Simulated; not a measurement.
Is this GeP3 structure stable?

It was relaxed at this level from a cell as deposited in COD.

These are results of DFT PBE, scalar-relativistic, plane waves, PAW, not measurements. Settings of the last relaxation (8-atom cell): 420 eV, 6×6×6 k points, Gaussian smearing of 0.10 eV, no spin polarisation.

```cif
data_structure
_symmetry_space_group_name_H-M 'P 1'
_symmetry_Int_Tables_number 1
_cell_length_a 5.3098
_cell_length_b 5.3098
_cell_length_c 5.3098
_cell_angle_alpha 83.829
_cell_angle_beta 83.829
_cell_angle_gamma 83.829
_cell_volume 147.28
loop_
_atom_site_label
_atom_site_type_symbol
_atom_site_fract_x
_atom_site_fract_y
_atom_site_fract_z
_atom_site_occupancy
Ge1 Ge 0.26165 0.26165 0.26165 1
Ge2 Ge 0.73835 0.73835 0.73835 1
P1 P 0.78761 0.26497 0.78761 1
P2 P 0.78761 0.78761 0.26497 1
P3 P 0.26497 0.78761 0.78761 1
P4 P 0.21239 0.73503 0.21239 1
P5 P 0.73503 0.21239 0.21239 1
P6 P 0.21239 0.21239 0.73503 1
```

Energies over the elements count from the elements' standard structures at the same level, with no fitted energy shifts. The references include black phosphorus.

**Question.** These tests were run: energy against the elements; random kick, then relaxation without symmetry; phonons at Γ; elastic tensor. What do they show?

**Answer.**

```tsv
test	result
energy against the elements	−0.01 eV/atom
random kick, then relaxation without symmetry	returns
phonons at Γ	lowest optical mode 102 cm⁻¹
elastic tensor	least eigenvalue 29 GPa
```

It fails none of these tests outright. Competing phases weren't compared here. Phonons away from Γ weren't computed. Undecided within the accuracy: energy against the elements.

For metals, differences of a few meV/atom aren't resolved. The reference form of P is held partly by dispersion forces, which this level lacks. The kick test ran on a coarse mesh. The run for the phonons used a 6×6×6 k mesh and Fermi–Dirac smearing of 0.15 eV. The run for the elastic tensor used a 6×6×6 k mesh and Fermi–Dirac smearing of 0.15 eV.

Wall time of the runs, where recorded: PBE single point (8 atoms), 1.7 s; PBE cell relaxation (2 runs, 8 atoms), 8.6 to 66 s each; PBE phonon run, 5.4 min; PBE elastic-constant run (8 atoms), 9.4 min. They ran on one thread of Intel Xeon Platinum 8488C (Sapphire Rapids). Launch command: `dft run input.yaml --threads 1 --pin off --max-ram 2560MiB --backend cpu --events-out ev --progress --plain --runs-dir out`. This isn't a like-for-like benchmark. The hosts were shared, and the program was a development build.
